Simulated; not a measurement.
**Two runs on ZnAg**

The cell is COD entry 9008800, as deposited and not checked against the literature; nothing was relaxed. The listed cell was then made from it by scaling, straining or moving an atom.

First run: DFT, PBE, all-electron PAW with datasets made for the crystal, scalar-relativistic.

Command: `dft run input.yaml --threads 1 --pin off --max-ram 2048MiB --backend cpu --events-out ev --progress --plain --runs-dir out` The run took 47 s on 1 thread of Arm Neoverse V1, on a shared host, peak memory 0.81 GiB.

```yaml
crystal:
  lattice:
    - [3.156, 0.0, 0.0]
    - [0.0, 3.156, 0.0]
    - [0.0, 0.0, 3.156]
  atoms:
    - { symbol: Zn, position: [0.5, 0.5, 0.5] }
    - { symbol: Ag, position: [0.0253485425, 0.0, 0.0] }
kpoints:
  mp_grid: { grid: [12, 12, 12] }
scf:
  occupations: { method: fermi_dirac, width: 0.03 }
hamiltonian:
  xc: pbe
  pseudopotentials: { kind: all_electron, datasets: crystal }
output:
  forces: true
  stress: true
  eigenvalues: true
  efg: { contact_densities: true }
```

Result: converged; pressure 2.94 GPa; largest force 0.283 eV/Å; 11 SCF iterations.

The input is then changed:

```diff
@@ -10,5 +10,5 @@
   mp_grid: { grid: [12, 12, 12] }
 scf:
-  occupations: { method: fermi_dirac, width: 0.03 }
+  occupations: { method: fermi_dirac, width: 0.05 }
 hamiltonian:
   xc: pbe
```

Q: Predict the outcome of the changed run.

A: It converged; energy at zero smearing +0.1 meV/atom from the first run; pressure 2.95 GPa; largest force 0.284 eV/Å; 11 SCF iterations.
